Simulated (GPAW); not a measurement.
# NiO2 (R-3m) in GPAW: reference runs

Reference runs on NiO2: the cell as given.

Everything below comes from runs of GPAW 26.7.0. Logs are shortened: lines on timing, memory, paths and dates and some standing lists are left out, and cuts for length are marked. The log counts tension as positive stress, the text compression.

## 1. The crystal as given

The structure is trigonal, space group R-3m (No. 166). Conventional cell: a = 2.804 Å, b = 2.804 Å, c = 20.923 Å, α = 90.00°, β = 90.00°, γ = 120.00°. Ni (site symmetry -3m) has 6 O at 1.88 Å as nearest neighbours. O (site symmetry 3m) is surrounded by 3 Ni at 1.88 Å.

The cell comes from a database or a generator and needn't be the stable form of this composition.

## 2. Single point, PBE, collinear spin, ferromagnetic start

run.py

```python
from ase import Atoms
from ase.dft.bandgap import bandgap
from ase.io import write
from ase.units import Bohr, GPa
from gpaw import GPAW, PW
from gpaw.elf import elf_from_dft_calculation

atoms = Atoms(['Ni', 'O', 'O'],
              cell=[[1.4021288975, 0.8095194964, 6.9742947559],
                    [-1.4021288975, 0.8095194964, 6.9742947559],
                    [0.0, -1.6190389928, 6.9742947559]],
              scaled_positions=[[0.0, 0.0, 0.0],
                                [0.378789, 0.378789, 0.378789],
                                [0.621211, 0.621211, 0.621211]],
              pbc=True)
atoms.set_initial_magnetic_moments([1.0, 0.0, 0.0])

calc = GPAW(mode=PW(800),
            xc='PBE',
            kpts={'size': (11, 11, 11), 'gamma': True},
            occupations={'name': 'fermi-dirac', 'width': 0.05},
            nbands=26,
            convergence={'density': 1e-05, 'energy': 1e-05},
            maxiter=150,
            txt='gpaw.txt')
atoms.calc = calc
energy = atoms.get_potential_energy()
forces = atoms.get_forces()
stress = atoms.get_stress()
calc.write('gs.gpw')
write('result.traj', atoms)
print(f'Energy: {energy:.6f} eV')
print('Forces (eV/A):')
print(forces.round(4))
print('Stress (GPa):', (stress / GPa).round(3))
print('Moments:', calc.get_magnetic_moments().round(3))
print('Fermi level:', round(calc.get_fermi_level(), 4), 'eV')
print(f'Gap: {bandgap(calc)[0]:.4f} eV, direct: {bandgap(calc, direct=True)[0]:.4f} eV')

# fields on the real-space grid
write('density.cube', atoms, data=calc.get_pseudo_density() * Bohr**3)
write('potential.cube', atoms, data=calc.get_electrostatic_potential())
write('spin.cube', atoms, data=(calc.get_pseudo_density(spin=0) - calc.get_pseudo_density(spin=1)) * Bohr**3)
write('elf.cube', atoms, data=elf_from_dft_calculation(calc).data)
```

Potentials or basis: GPAW PAW data sets (gpaw-data 1.2.1), pw.

Run with:

```console
OMP_NUM_THREADS=1 python run.py
```

gpaw.txt:

```text
__  _  _
 | _ |_)|_||  |
 |__||  | ||/\| - 26.7.0

Input parameters:
  mode=PW(ecut=800.0),
  convergence={'density': 1e-05, 'energy': 1e-05},
  kpts=MonkhorstPack(size=(11, 11, 11), gamma=True),
  maxiter=150,
  nbands=26,
  occupations=Occupations(name='fermi-dirac', width=0.05),
  xc=XC(name='PBE')

Diagonalizing LCAO Hamiltonian
Converting LCAO to pw mode

       O

       O

       Ni

Atoms  # Å, Bohr magnetons
|   | symbol |        x |         y |         z |    initial magnetic moments |
|---|--------|----------|-----------|-----------|-----------------------------|
| 0 |     Ni | 0.000000 |  0.000000 |  0.000000 | ( 0.0000,  0.0000,  1.0000) |
| 1 |      O | 0.000000 | -0.000000 |  7.925358 | ( 0.0000,  0.0000,  0.0000) |
| 2 |      O | 0.000000 | -0.000000 | 12.997526 | ( 0.0000,  0.0000,  0.0000) |

Unit cell  # Å
| periodic |         x |         y |        z |  lengths |    angles |
|----------|-----------|-----------|----------|----------|-----------|
|      yes |  1.402129 |  0.809519 | 6.974295 | 7.159754 | 22.586988 |
|      yes | -1.402129 |  0.809519 | 6.974295 | 7.159754 | 22.586988 |
|      yes |  0.000000 | -1.619039 | 6.974295 | 7.159754 | 22.586988 |

Number of symmetries: 12
Symmetry operations  # r_c * U_cc + t_c -> r_c
|    | kind |            matrix            |
|----|------|------------------------------|
|  0 |  E   |  1, 0, 0,  0, 1, 0,  0, 0, 1 |
|  1 |  σ   |  1, 0, 0,  0, 0, 1,  0, 1, 0 |
|  2 |  σ   |  0, 1, 0,  1, 0, 0,  0, 0, 1 |
|  3 |  C3  |  0, 1, 0,  0, 0, 1,  1, 0, 0 |
|  4 |  C3  |  0, 0, 1,  1, 0, 0,  0, 1, 0 |
|  5 |  σ   |  0, 0, 1,  0, 1, 0,  1, 0, 0 |
|  6 |  C2  |  0, 0,-1,  0,-1, 0, -1, 0, 0 |
|  7 |  S6  |  0, 0,-1, -1, 0, 0,  0,-1, 0 |
|  8 |  S6  |  0,-1, 0,  0, 0,-1, -1, 0, 0 |
|  9 |  C2  |  0,-1, 0, -1, 0, 0,  0, 0,-1 |
| 10 |  C2  | -1, 0, 0,  0, 0,-1,  0,-1, 0 |
| 11 |  i   | -1, 0, 0,  0,-1, 0,  0, 0,-1 |

BZ-sampling:
  Number of BZ points: 1331
  Number of IBZ points: 146

  Monkhorst-Pack size: [11, 11, 11]
  Monkhorst-Pack shift: [0, 0, 0]

K-points  # in reciprocal-cell coordinates
|     |                                coordinates |     weight |
|-----|--------------------------------------------|------------|
|   0 | (  0.00000000,   0.00000000,   0.00000000) | 0.00075131 |
|   1 | (  0.09090909,   0.00000000,  -0.09090909) | 0.00450789 |
|   2 | (  0.09090909,   0.00000000,   0.00000000) | 0.00450789 |
|   3 | (  0.09090909,   0.09090909,  -0.09090909) | 0.00450789 |
|   4 | (  0.09090909,   0.09090909,   0.00000000) | 0.00450789 |
|   5 | (  0.09090909,   0.09090909,   0.09090909) | 0.00150263 |
|   6 | (  0.18181818,  -0.09090909,  -0.09090909) | 0.00450789 |
|   7 | (  0.18181818,   0.00000000,  -0.18181818) | 0.00450789 |
|   8 | (  0.18181818,   0.00000000,  -0.09090909) | 0.00901578 |
|   9 | (  0.18181818,   0.00000000,   0.00000000) | 0.00450789 |
| ... |                                            |            |
| 145 | (  0.45454545,   0.45454545,   0.45454545) | 0.00150263 |

Plane wave coefficients: 2471
Cutoff: 800.0 eV

Spin-components: 2 (collinear spins)
Bands:           26
Projectors:      16
Spin-degeneracy: 1
Datatype:        complex128

Density:
  Valence electrons: 28.0
  Components: 2
  Grid points: [48 48 48]
  Charge: 0.0  # |e|

Potential:
  Grid points: [48 48 48]

species:
  Ni:
    name:    Nickel
    Z:       28.0
    valence: 16
    core:    12
    charge:  0.0  # [|e|]
    compensation charges:
      type: gauss
      rc: 0.36  # [Å]
      lmax: 2
    cutoffs:
      filter: 2.14  # [Å]
      core: 1.98  # [Å]
    projectors
    | kind |    occ | energy [eV] | rcut [Å] |
    |------|--------|-------------|----------|
    |   4s |  2.000 |      -5.642 |    1.164 |
    |   3p |  6.000 |     -71.394 |    1.207 |
    |   4p |  0.000 |      -1.226 |    1.207 |
    |   3d |  8.000 |      -8.875 |    1.138 |
    |    s |        |      21.570 |    1.164 |
    |    d |        |      18.337 |    1.138 |

    Using partial waves for Ni as LCAO basis

  O:
    name:    Oxygen
    Z:       8.0
    valence: 6
    core:    2
    charge:  0.0  # [|e|]
    compensation charges:
      type: gauss
      rc: 0.21  # [Å]
      lmax: 2
    cutoffs:
      filter: 1.17  # [Å]
      core: 0.83  # [Å]
    projectors
    | kind |    occ | energy [eV] | rcut [Å] |
    |------|--------|-------------|----------|
    |   2s |  2.000 |     -23.961 |    0.688 |
    |   2p |  4.000 |      -9.029 |    0.598 |
    |    s |        |       3.251 |    0.688 |
    |    p |        |      18.182 |    0.598 |
    |    d |        |       0.000 |    0.619 |

    Using partial waves for O as LCAO basis

Reference energy: -45449.703050  # eV

eigensolver:
  PPCG
  Converge bands: occupied
  niter=2

density mixing:
  MSR1-Mixer
  Pratt-step length: 0.05
  Maximum mixing coefficient: 0.75
  Old densities: 10
  SVD Regularization: 0.005
  Good broyden scale: 1.0
  Trust region scale: 1.0
  Backstep threshold: 4.0
  History deletion threshold: 6.0
  Fourier metric: weight=20.0, sigma=0.015

occupation numbers:
  Fermi-Dirac:
    width: 0.0500  # eV

poisson solver:
  ecut: 6400.0  # eV

xc functional:
  name: PBE with 2 nearest neighbor stencil

convergence criteria:
- Maximum integral of absolute [dens]ity change: 1e-05 electrons / valence electron
- Maximum [total energy] change in last 3 cyles: 1e-05 eV / valence electron
- Maximum integral of absolute [eigenst]ate change: 4e-08 eV^2 / valence electron
maximum number of iterations: 150

SCF iterations
|iter     | |      energy | eigst |  dens |  magmom |
|---------|-|-------------|-------|-------|---------|
|iter:   1| |  -20.864205 | +0.32 |       |  +1.0003|
|iter:   2| |  -20.074918 | -1.77 | -0.89 |  +0.9503|
|iter:   3| |  -19.565172 | -2.12 | -0.99 |  +0.7134|
|iter:   4| |  -19.599515 | -2.59 | -1.27 |  +0.4039|
|iter:   5| |  -19.612230 | -2.87 | -1.47 |  +0.1395|
|iter:   6| |  -19.621785 | -3.59 | -1.88 |  -0.0232|
|iter:   7| |  -19.622966 | -4.82 | -2.41 |  -0.0162|
|iter:   8| |  -19.623706 | -4.98 | -2.67 |  -0.0018|
|iter:   9| |  -19.623730 | -6.01 | -3.29 |  +0.0003|
|iter:  10| |  -19.623733c| -6.77 | -3.81 |  +0.0003|
|iter:  11| |  -19.623733c| -8.00c| -4.38 |  +0.0000|
|iter:  12| |  -19.623733c| -8.26c| -5.01c|  -0.0000|

Converged in 12 steps
Energy contributions relative to reference atoms: (reference = -45449.703050)

Energy contributions:
  Kinetic:          18.652756
  Coulomb:         -19.189852
  Zero:              0.464265
  External:          0.000000
  Xc:              -19.550901
  Entropy:          -0.000000
  Spinorbit:         0.000000
  ----------------------------
  Free energy:     -19.623733
  Extrapolated:    -19.623733

dipole moment: (-0.000000, -0.000000, -44.001906)  # |e|*Ang

Total magnetic moment: (0.000000, 0.000000, -0.000013)

Local magnetic moments
|        x |        y |         z |
|----------|----------|-----------|
| 0.000000 | 0.000000 | -0.000008 |  # Ni   0
| 0.000000 | 0.000000 |  0.000004 |  # O    1
| 0.000000 | 0.000000 |  0.000004 |  # O    2

Fermi level: -0.101
Eigenvalues  # (at kpt = [0.000, 0.000, 0.000])
| band index |      eig [eV] | occ [0-1] |      eig [eV] | occ [0-1] |
|------------|---------------|-----------|---------------|-----------|
|          0 |       -65.266 |     1.000 |       -65.266 |     1.000 |
|        ... |               |           |               |           |
|          6 |        -6.018 |     1.000 |        -6.018 |     1.000 |
|          7 |        -6.018 |     1.000 |        -6.018 |     1.000 |
|          8 |        -2.730 |     1.000 |        -2.730 |     1.000 |
|          9 |        -2.728 |     1.000 |        -2.728 |     1.000 |
|         10 |        -2.008 |     1.000 |        -2.008 |     1.000 |
|         11 |        -1.700 |     1.000 |        -1.700 |     1.000 |
|         12 |        -1.700 |     1.000 |        -1.700 |     1.000 |
|         13 |        -0.888 |     1.000 |        -0.888 |     1.000 |
|         14 |         1.679 |     0.000 |         1.679 |     0.000 |
|         15 |         1.679 |     0.000 |         1.679 |     0.000 |
|         16 |         6.080 |     0.000 |         6.080 |     0.000 |
|         17 |         9.578 |     0.000 |         9.578 |     0.000 |
|         18 |         9.692 |     0.000 |         9.692 |     0.000 |
|         19 |        12.759 |     0.000 |        12.759 |     0.000 |
|         20 |        18.927 |     0.000 |        18.927 |     0.000 |
|         21 |        19.012 |     0.000 |        19.012 |     0.000 |
|        ... |               |           |               |           |
|         25 |        24.083 |     0.000 |        24.083 |     0.000 |

Gap: 1.341 eV
Transition (v -> c):
  (s=0, k=125, n=13, [0.45, 0.36, -0.45]) -> (s=1, k=81, n=14, [0.36, 0.36, 0.09])
Direct/indirect transitions are different
Direct gap: 1.606 eV
Transition at: (s=0->1, k=81, n=13, [0.36, 0.36, 0.09])

Forces  # eV/Ang
|        x |        y |        z |
|----------|----------|----------|
|  0.00000 | -0.00000 |  0.00000 |  # Ni   0
| -0.00000 |  0.00000 |  0.26952 |  # O    1
|  0.00000 | -0.00000 | -0.26952 |  # O    2

Stress tensor  # eV/Ang^3
|         x |         y |         z |
|-----------|-----------|-----------|
| -0.027507 |  0.000000 | -0.000000 |
|  0.000000 | -0.027507 | -0.000000 |
| -0.000000 | -0.000000 | -0.009900 |

# Writing to gs.gpw (mode='')
```

Run time: 20 min. Hardware: 1 thread of Intel Xeon 6975P-C (Granite Rapids), shared host; peak memory 0.77 GiB.

What came out:

| Item | Value |
| --- | --- |
| Free energy | -19.6237 eV |
| Pressure | 3.5 GPa |
| Largest force | 0.270 eV/Å |
| Band gap on the k mesh | 1.34 eV, indirect (least direct gap 1.61 eV) |
| Net moment | 0.00 μB per cell |

Forces on the atoms (eV/Å):
```
Ni   0.000  0.000  0.000
O    0.000  0.000  0.270
O    0.000  0.000 -0.270
```

Caveat: the stock nickel data set gives pressures a few GPa off other programs; the run has no moments, though such compounds are often magnetic; a magnetic state may lie lower; an odd mesh through Γ misses points on the zone boundary, where band edges often lie; the program warned that so skewed a cell can give wrong results.
